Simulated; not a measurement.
# CaCd2As2: frozen-core PAW against all-electron methods

```
Ca Cd As
1.0
     4.39100    0.00000    0.00000
    -2.19550    3.80272    0.00000
     0.00000    0.00000    7.18400
Ca Cd As
1 2 2
Direct
  0.00000 0.00000 0.00000
  0.33333 0.66667 0.63310
  0.66667 0.33333 0.36690
  0.33333 0.66667 0.23820
  0.66667 0.33333 0.76180
```

Atoms are numbered in the order listed.

The cell is COD entry 7221220, as deposited and not checked against the literature; nothing was relaxed.

Methods: DFT, PBE, PAW with the program's default frozen-core files, scalar-relativistic; DFT, PBE, all-electron PAW with datasets made for the crystal, scalar-relativistic; DFT, PBE, all-electron LAPW, scalar-relativistic.

For PAW: a Γ-centred 9×9×5 k mesh, Fermi–Dirac smearing of 0.05 eV, cutoff 420 eV, no spin polarisation. The crystal-made all-electron datasets (AE datasets) take a cutoff of 300 eV at this cell. LAPW targets a basis error of 1 meV/atom. The runs share mesh, smearing and spin set-up. Plane-wave (PAW) pressures include the program's estimate of the Pulay term.

Stress and pressure are positive in compression.

Levels count from the top of the valence band.

```
                      quantity     PAW  AE datasets    LAPW
                pressure (GPa)    2.00         2.01    2.01
               stress xx (GPa)    2.13         2.14    2.14
               stress zz (GPa)    1.74         1.75    1.75
        force on Cd2, z (eV/Å)   0.031        0.030   0.030
        force on As4, z (eV/Å)  -0.221       -0.223  -0.223
                 band gap (eV)   0.293        0.295   0.295
highest filled level at M (eV)  -1.294       -1.294  -1.294
  lowest empty level at M (eV)   1.031        1.032   1.032
highest filled level at A (eV)  -0.595       -0.594  -0.594
  lowest empty level at A (eV)   0.650        0.651   0.650
highest filled level at K (eV)  -1.969       -1.969  -1.969
  lowest empty level at K (eV)   2.365        2.365   2.365
```

PAW's pressure differs from the LAPW value by about 0.01 GPa or less. Datasets made for the crystal and LAPW share parts of one code, so their agreement isn't an independent check.

Time and hardware: 3 timed runs behind this (inputs of 5 atoms) took 31 to 77 s of wall time each, on 2 threads (processor not recorded). The program was a development build.
